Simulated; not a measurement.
**Calculated with an electronic-structure code: Sr2AlPd2, settings compared**

Run with:

```bash
dft run input.yaml --threads 1 --pin off --max-ram 2560MiB --backend cpu --events-out ev --progress --plain --runs-dir out
```

Input:

```yaml
crystal:
  lattice:
    - [-5.156753, 0.0, 2.992546]
    - [5.156753, 0.0, 2.992546]
    - [0.0, 7.715646, 2.992546]
  atoms:
    - { symbol: Sr, position: [0.30638, 0.6416, 0.09872] }
    - { symbol: Sr, position: [0.74032, 0.4051, 0.90128] }
    - { symbol: Sr, position: [0.3916, 0.55638, 0.59872] }
    - { symbol: Sr, position: [0.1551, 0.99032, 0.40128] }
    - { symbol: Pd, position: [0.74642, 0.069, 0.24458] }
    - { symbol: Pd, position: [0.31358, 0.991, 0.75542] }
    - { symbol: Pd, position: [0.819, 0.99642, 0.74458] }
    - { symbol: Pd, position: [0.741, 0.56358, 0.25542] }
    - { symbol: Al, position: [0.0, 0.0, 0.0] }
    - { symbol: Al, position: [0.75, 0.25, 0.5] }
  symmetry: { tolerance: 0.0003 }
kpoints:
  mp_grid: { grid: [4, 4, 4], shift: [0, 0, 0] }
magnetization:
  spin_polarized: false
scf:
  occupations: { method: fermi_dirac }
hamiltonian:
  pseudopotentials: { kind: paw }
  xc: pbe
basis:
  ecutwfc: 420
output:
  forces: true
  stress: true
  eigenvalues: true
```

Origin of the cell: a database entry, scaled a little.

The smearing width isn't typed, so it takes its default of 0.1 eV.

Output of this run (shortened):

```
SCF iter   1: F=—  HF=-43149.947657 eV  Δρ=2.46e-3  dr2=1.40e-2  defer=1
SCF iter   2: F=—  HF=-43149.961756 eV  Δρ=2.19e-3  dr2=1.78e-2
SCF iter   3: F=—  HF=-43149.959809 eV  Δρ=9.45e-4  dr2=3.87e-3
SCF iter   4: F=—  HF=-43149.959220 eV  Δρ=3.36e-4  dr2=3.25e-4
SCF iter   5: F=—  HF=-43149.959183 eV  Δρ=1.62e-4  dr2=8.41e-5
SCF iter   6: F=—  HF=-43149.959396 eV  Δρ=3.61e-5  dr2=5.81e-6
SCF iter   7: F=—  HF=-43149.959395 eV  Δρ=7.72e-6  dr2=2.33e-7
SCF iter   8: F=-43149.959395 eV  HF=-43149.959395 eV  Δρ=2.55e-6  dr2=2.77e-8
SCF 1 converged in 8 iterations: F = -43149.959395 eV  dr2 = 2.77e-8
SCF converged after 8 iterations
Free energy (F): -43149.959395 eV
Harris-Foulkes:  -43149.959395 eV  (|F-HF|=1.33e-8)
Internal energy: -43149.791633 eV  (E = F + TS)
E sigma→0 (E₀):  -43149.875514 eV
Entropy (-TS):   -0.167762 eV (-16.776 meV/atom)
Fermi energy:    10.988192 eV
--- Per-component energies (eV) ---
  E_band       = -1450.232210
  E_kinetic    = 3094.579700
  E_local      = -14442.132195  (includes V_loc(G=0)·N_el)
  E_nonlocal   = 1696.081466
  E_hartree    = 5625.977594
  E_xc         = -1451.425572
  E_vxc        = -1557.537608  (∫ρ·V_xc dr)
  E_paw        = -26716.441568  (= ΣΔE_a)
  E_vpaw       = -1493.167069  (= ΣTr[D̂ρ^β])
  E_aug_tail   = 0.000818  (compensation charges beyond the density's cutoff)
  E_ewald      = -10956.431877
  E_smearing   = -0.167762  (= −TS)
  Σ components = -43149.959395   (vs F -43149.959395, Δ=0.00e0)
--- Forces (eV/Å), atoms counted from 1 ---
  atom   1  Sr    -0.032688     0.007551    -0.022692
  atom   2  Sr     0.032688    -0.007551    -0.022692
  atom   3  Sr     0.032688     0.007551    -0.022692
[… 2 lines left out …]
  atom   6  Pd    -0.031468     0.025059    -0.049980
  atom   7  Pd    -0.031468    -0.025059    -0.049980
  atom   8  Pd     0.031468     0.025059    -0.049980
  atom   9  Al     0.000000     0.000000     0.145366
  atom  10  Al     0.000000    -0.000000     0.145366
  max |Σ_I F_I| component: 4.15e-5 eV/Å
--- Stress (GPa, compression-positive) ---
        2.865409       0.000000       0.000000
        0.000000       3.714006       0.000000
        0.000000       0.000000       2.959703
  P = ⅓ Tr σ = 3.1797 GPa (31.797 kbar)
```

The same input was run again with these changes:

1. `accuracy` default → low; `scf.eigensolver.kind` default → davidson; `basis.precision` default → f64
2. `scf.lower_state_search` default → standard; `hamiltonian.xc` pbe → pbesol
3. `scf.occupations.method` fermi_dirac → gaussian; `scf.occupations.width` default → 0.005; `kpoints.mp_grid.grid` [4, 4, 4] → [6, 6, 6]
4. `total_charge` default → -1; `hamiltonian.hubbard` default → { sites: [{ species: Pd, l: d, u_eff: 5.0 }], double_counting: fll }

| run | end | SCF iterations | P (GPa) | max force component (eV/Å) | moment (μB) | ΔE(σ→0) (meV/atom) |
| --- | --- | --- | --- | --- | --- | --- |
| base | converged | 8 | 3.18 | 0.145 | – | 0 |
| 1 | converged | 8 | 3.18 | 0.145 | – | 0.00 |
| 2 | converged | 7 | 0.15 | 0.031 | – | – |
| 3 | converged | 7 | 3.21 | 0.099 | – | 0.01 |
| 4 | converged | 10 | – | 0.316 | – | – |

Energies are compared only where functional, datasets, charge and starting cell are the same.

Caveats of the base run: the k mesh is coarse if the cell is a metal.

Run 4: charged cell with a uniform background, whose pressure depends on convention; no moments, though an odd count or open d shells may carry them.

The base run took 17 s on 1 thread of Intel(R) Xeon(R) Platinum 8375C CPU @ 2.90GHz (Ice Lake) (shared host), peak memory 0.6 GiB, from the program's own first density.
